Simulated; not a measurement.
The cell comes from COD entry 9010972, which wasn't checked; take it as a given geometry.

An input for SO$_{2}$ and the output that it gave: DFT, PBE, all-electron LAPW, scalar-relativistic.

```yaml
crystal:
  lattice:
    - [6.07, 0.0, 0.0]
    - [0.0, 2.97, 3.07]
    - [0.0, -2.97, 3.07]
  atoms:
    - { symbol: S, position: [0.0, 0.0, 0.0] }
    - { symbol: S, position: [0.5, 0.5, 0.5] }
    - { symbol: O, position: [0.14, 0.268, 0.968] }
    - { symbol: O, position: [0.86, 0.968, 0.268] }
    - { symbol: O, position: [0.36, 0.768, 0.468] }
    - { symbol: O, position: [0.64, 0.468, 0.768] }
kpoints:
  mp_grid: { grid: [4, 5, 5] }
  band_path:
    path:
      - [0.0, 0.0, 0.0]
      - [0.0, 0.5, 0.5]
      - [0.0, 0.5160213901, 0.4839786099]
      - [0.0, 0.4839786099, -0.4839786099]
      - [0.0, 0.0, 0.0]
      - [0.5, 0.0, 0.0]
      - [0.5, 0.4839786099, -0.4839786099]
      - [0.5, 0.5160213901, 0.4839786099]
      - [0.5, 0.5, 0.5]
    npoints: 8
scf:
  occupations: { method: fermi_dirac, width: 0.01 }
hamiltonian:
  xc: pbe
  pseudopotentials: { kind: all_electron, lapw: { basis_error: 0.0005 } }
output:
  forces: true
  stress: true
  eigenvalues: true
  populations: true
  dos: { projected: true, de: 0.2, e_range: [-14, 8] }
```

The log:

```
S: projections on atomic orbitals take those of the free atom 1s2 2s2 2p6 3s2 3p4, of charge +0.00 (hamiltonian.pseudopotentials.projection_atoms)
O: projections on atomic orbitals take those of the free atom 1s2 2s2 2p4, of charge +0.00 (hamiltonian.pseudopotentials.projection_atoms)
LAPW: plane waves up to 14.185 Å⁻¹, error target 5.0e-4 eV per atom; small_component_spin mean_spin; O in spheres of 0.683 Å, 8 of its electrons in bands, Dirac shells []; S in spheres of 0.746 Å, 14 of its electrons in bands, Dirac shells []
Engine: dft
Pseudopotentials: kind: all_electron
Pseudopotential: S, LAPW, valence charge 14, Koelling and Harmon's equation, gaussian nucleus
Pseudopotential: O, LAPW, valence charge 8, Koelling and Harmon's equation, gaussian nucleus
Functional definition: PBE
  parameter kappa = 0.804
  parameter beta = 0.06672455060314922
  exchange = pbe_x(kappa = kappa, mu = beta*pi^2/3)
  correlation = pbe_c(beta = beta)
Crystal: 6 atoms, lattice volume = 110.691 Å³
Basis set: ecut = 766.6278049109196 eV, 5347 PW (Γ), exchange–correlation at level 2
Bands: 36, of which v1, the nominal top of the filled ones, is band 30 counted from 1 (29 counted from 0)
Symmetry: 4 space group operations
Space group: Aea2 (ITA 41), of the structure as read, at distance tolerance 4.8e-5 Å
k-points: 27 of 100 (time reversal used)
Non-local potential: S, projectors of the file, none
Non-local potential: O, projectors of the file, none
Initial density: superposition of atomic densities (chi_scale 0.1, normalization cell, long waves kept (reshape's long-wave potential 0.02 eV rms))
Initial wavefunctions: plane waves of lowest kinetic energy (no species holds an atomic orbital)
Functional: x = pbe(κ = 0.804, μ = 0.2195149727645171), c = pbe(β = 0.06672455060314922)
iter 1 solved again at ethr=2.70e-2 eV; its pass at ethr=1.00e-1 eV (dr2=1.62e1 eV) is discarded
SCF iter   1: F=—  HF=-29920.234024 eV  |F-HF|=—  |Δ(HF+E_count)|=         —  Δρ=1.20e-1  dr2=1.61e1  ethr=2.70e-2  ⟨swp⟩=2.0  Hψ=6858  notcnv=0
preconditioner: auto → Resta (q_TF=auto, 2.464 Å⁻¹)  ε∞=2.9  [insulator: Δε(μ)=3.794 eV  Ē_g=15.348 eV  σ=0.010 eV  W_gap=1.00  n_scr=28 (ndim 8)  ℏωp=21.2 eV  f_vac=0.226  D(μ)=0.00/eV (n_scr^D=0)  ε∞_Penn≈2.9]
iter 2 solved again at ethr=1.29e-3 eV; its pass at ethr=2.68e-2 eV (dr2=7.76e-1 eV) is discarded
SCF iter   2: F=—  HF=-29915.469745 eV  |F-HF|=—  |Δ(HF+E_count)|=    4.76e0  Δρ=3.89e-2  dr2=7.74e-1  ethr=1.29e-3  ⟨swp⟩=2.0  Hψ=5229  notcnv=0
SCF iter   3: F=—  HF=-29915.081240 eV  |F-HF|=—  |Δ(HF+E_count)|=   3.89e-1  Δρ=1.96e-2  dr2=2.79e-1  ethr=1.29e-3  ⟨swp⟩=3.0  Hψ=3024  notcnv=0
SCF iter   4: F=—  HF=-29915.022529 eV  |F-HF|=—  |Δ(HF+E_count)|=         —  Δρ=2.50e-3  dr2=5.34e-3  ethr=4.66e-4  ⟨swp⟩=3.0  Hψ=3087  notcnv=0
the basis was enlarged: its passes take 2.8 MiB over the memory plan, 2 of 2 planned eigensolver slots
SCF iter   5: F=—  HF=-29915.023808 eV  |F-HF|=—  |Δ(HF+E_count)|=   1.28e-3  Δρ=5.36e-4  dr2=1.90e-4  ethr=8.89e-6  ⟨swp⟩=3.0  Hψ=2632  notcnv=0
SCF iter   6: F=—  HF=-29915.024077 eV  |F-HF|=—  |Δ(HF+E_count)|=   2.69e-4  Δρ=1.87e-4  dr2=5.37e-5  ethr=3.17e-7  ⟨swp⟩=3.0  Hψ=2805  notcnv=0
SCF iter   7: F=—  HF=-29915.024086 eV  |F-HF|=—  |Δ(HF+E_count)|=   9.09e-6  Δρ=3.93e-5  dr2=2.26e-6  ethr=8.94e-8  ⟨swp⟩=3.0  Hψ=2709  notcnv=0
SCF iter   8: F=-29915.024087 eV  HF=-29915.024087 eV  |F-HF|=1.05e-7  |Δ(HF+E_count)|=   1.45e-6  Δρ=6.48e-6  dr2=6.89e-8  ethr=3.76e-9  ⟨swp⟩=3.0  Hψ=2708  notcnv=0
SCF 1 converged in 8 iterations: F = -29915.024087 eV  dr2 = 6.89e-8
NSCF: frozen V_eff on 65 k-points
SCF converged after 8 iterations
Free energy (F): -29915.024087 eV
Harris-Foulkes:  -29915.024087 eV  (|F-HF|=1.05e-7)
Internal energy: -29915.024087 eV  (E = F + TS)
E sigma→0 (E₀):  -29915.024087 eV
Fermi energy:    1.772972 eV
--- Per-component energies (eV) ---
  E_band       = -6927.077060
  E_kinetic    = 30008.345825
  E_xc         = -2324.461400
  E_electrostatic = -57598.908513  (all electrons and nuclei)
  E_smearing   = -0.000000  (= −TS)
  E_closure    = 0.000000  (closes the sum)
  E_atoms      = -29880.778895  (free atoms, spherical and without spin; not in F)
  Σ components = -29915.024087   (vs F -29915.024087, Δ=0.00e0)
  Basis errors (estimates in eV, not in F): energy 3.0e-4 per atom: plane waves 2.8e-4 (1.7e-4 summed), levels above the bands 0.0e0, relativity 4.6e-8, radial functions 2.2e-5, core shells 4.4e-11; eigenvalues (radial functions only) 9.0e-7; not estimated: angular momenta, meshes, grids; target (lapw.basis_error) 5.0e-4; muffin-tin radii O 0.683 Å, S 0.746 Å
--- Forces (eV/Å), atoms counted from 1 ---
  atom   1  S      0.00000000    -0.00000000    -2.02301435
  atom   2  S      0.00000000    -0.00000000    -2.02301435
  atom   3  O      0.91199059     0.96385557     1.01147172
  atom   4  O     -0.91199059    -0.96385557     1.01147172
  atom   5  O     -0.91199059     0.96385557     1.01147172
  atom   6  O      0.91199059    -0.96385557     1.01147172
  max |Σ_I F_I| component: 1.42e-4 eV/Å
--- Stress (GPa, compression-positive) ---
        5.734895       0.000000       0.000000
        0.000000       6.143942       0.000000
        0.000000       0.000000       5.572916
  P = ⅓ Tr σ = 5.8173 GPa (58.173 kbar)
--- Band table (eV; the first three rows and the last of 27) ---
  k-point 0: bands = ["-504.3987", "-504.3987", "-504.3987", "-504.3987", "-206.0996", "-206.0996", "-151.0069", "-151.0069", "-150.9220", "-150.9220", "-150.8100", "-150.8100", "-21.3195", "-21.1387", "-18.7527", "-18.6892", "-8.0262", "-7.5245", "-4.9952", "-4.7611", "-4.4107", "-4.2899", "-4.1756", "-3.9607", "-2.1161", "-1.4107", "-1.1536", "-0.9184", "-0.7589", "-0.2261", "3.2027", "3.5655", "7.3899", "8.7089", "9.2885", "10.0958"]
  k-point 1: bands = ["-504.3987", "-504.3987", "-504.3987", "-504.3987", "-206.0996", "-206.0996", "-151.0069", "-151.0069", "-150.9220", "-150.9220", "-150.8100", "-150.8100", "-21.2937", "-21.1468", "-18.7505", "-18.6998", "-8.0659", "-7.6803", "-4.9314", "-4.7539", "-4.5021", "-4.4525", "-4.0580", "-3.8998", "-1.9759", "-1.4513", "-1.1494", "-1.0100", "-0.5152", "-0.1743", "3.3381", "3.5981", "7.4916", "8.7311", "8.9862", "10.0712"]
  k-point 2: bands = ["-504.3987", "-504.3987", "-504.3987", "-504.3987", "-206.0996", "-206.0996", "-151.0069", "-151.0069", "-150.9220", "-150.9220", "-150.8100", "-150.8100", "-21.2341", "-21.1776", "-18.7416", "-18.7227", "-8.0892", "-7.9525", "-4.8545", "-4.7993", "-4.5464", "-4.5297", "-3.9711", "-3.9050", "-1.7473", "-1.5725", "-1.1227", "-1.0716", "-0.2044", "-0.1052", "3.6190", "3.6932", "7.8086", "8.3480", "8.8998", "9.4064"]
  k-point 26: bands = ["-504.3987", "-504.3987", "-504.3987", "-504.3987", "-206.0996", "-206.0996", "-151.0069", "-151.0069", "-150.9220", "-150.9220", "-150.8100", "-150.8100", "-21.1812", "-21.1812", "-18.7442", "-18.7442", "-8.2082", "-8.2082", "-4.9502", "-4.9502", "-4.4524", "-4.4524", "-4.0101", "-4.0101", "-1.6470", "-1.6470", "-0.9650", "-0.9650", "0.1850", "0.1850", "3.9082", "3.9082", "7.8713", "7.8713", "8.7700", "8.7700"]
--- Löwdin populations: 6 sites ---
  site symbol       q [e]
     0      S     14.4025
     1      S     14.4025
     2      O      8.5974
     3      O      8.5974
     4      O      8.5974
     5      O      8.5974
  spilling = 0.012583 (of n_electrons = 64.000000)
```

Timing: the run behind this (6 atoms in its input) needed 4.1 min (wall time) on 2 threads (processor not recorded). The program was a development build.
